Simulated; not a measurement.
**ZrPt3: checking dH/dP = V**

The calculation used DFT PBEsol, scalar-relativistic, plane waves, PAW. Run with 420 eV cutoff, 10×10×10 k-mesh, Gaussian smearing of 0.10 eV, no spin polarisation.

Reference structure (relaxed):

```yaml
crystal:
  lattice:
    - [3.99702, 0.00000, 0.00000]
    - [0.00000, 3.99702, 0.00000]
    - [0.00000, 0.00000, 3.99702]
  atoms:
    - { symbol: Zr, position: [0.00000, 0.00000, 0.00000] }
    - { symbol: Pt, position: [0.00000, 0.50000, 0.50000] }
    - { symbol: Pt, position: [0.50000, 0.00000, 0.50000] }
    - { symbol: Pt, position: [0.50000, 0.50000, 0.00000] }
```

Cell and atoms were relaxed at each target pressure within the start's symmetry (Pm-3m), at zero temperature; other phases can be more stable under pressure. H = E + PV with P the target; E is the free energy at the smearing used, whose derivative the pressure is, per atom and counted from zero pressure. The mesh named is that at zero pressure; some other pressures ran on another.

Spin–orbit coupling is left out, which can shift energies with elements as heavy as these.

```csv
P (GPa),V (Å³/atom),E − E0 (meV),H − H0 (meV)
0,15.964,0.0,0.0
3,15.777,1.7,297.1
8,15.494,11.4,785.0
15,15.142,36.5,1454.1
30,14.513,123.6,2841.1
60,13.579,381.0,5466.2
```

**Question.** Thermodynamics gives dH/dP = V along a relaxed path. Integrate V over P by the trapezoid rule and compare with the computed enthalpies.

**Answer.** With 1 eV/Å³ = 160.22 GPa, each step adds the mean volume times ΔP / 160.22:
```
P (GPa)  ∫V dP (meV) H − H0 (meV) difference (meV)
      3        297.2         297.1               0.0
      8        785.1         785.0               0.1
     15       1454.4        1454.1               0.3
     30       2842.6        2841.1               1.5
     60       5472.6        5466.2               6.4
```

V(P) curves upward, so the trapezoid rule runs high; integrating a smooth curve through the same points (P as a polynomial of degree 4 in ln V) puts that excess at about 6.7 meV at 60 GPa, against the 6.4 meV found.

**Question.** At 60 GPa, how much of the enthalpy change is stored energy and how much is the PV term?

**Answer.** E rises by 381 meV/atom and PV is 60 × 13.579 / 160.22 = 5085 meV/atom, so PV makes 93 % of ΔH. So between rival structures at high pressure a small difference in volume can outweigh the difference in energy: 1 % of this volume is worth 50.9 meV/atom at this pressure.

**Question.** What bulk modulus do the lowest pressures give?

**Answer.** From the pressures that the runs reached, -2.99 GPa (16.160 Å³) and 3.00 GPa (15.777 Å³), B = −ΔP/Δln V = 5.99 / 0.0240 = 249 GPa, a mean over that range.

Run times: 7 of the runs behind this (inputs of 4 atoms) needed 26 to 39 s of wall time each (median 35 s), on one thread of Arm Neoverse V1 or Arm Neoverse V2. Of these: PBEsol cell relaxation, 35 s. Launch command: `dft run input.yaml --threads 1 --pin off --max-ram 2560MiB --backend cpu --events-out ev --progress --plain --runs-dir out`. The hosts were shared, so the times are rough. The program was a development build.
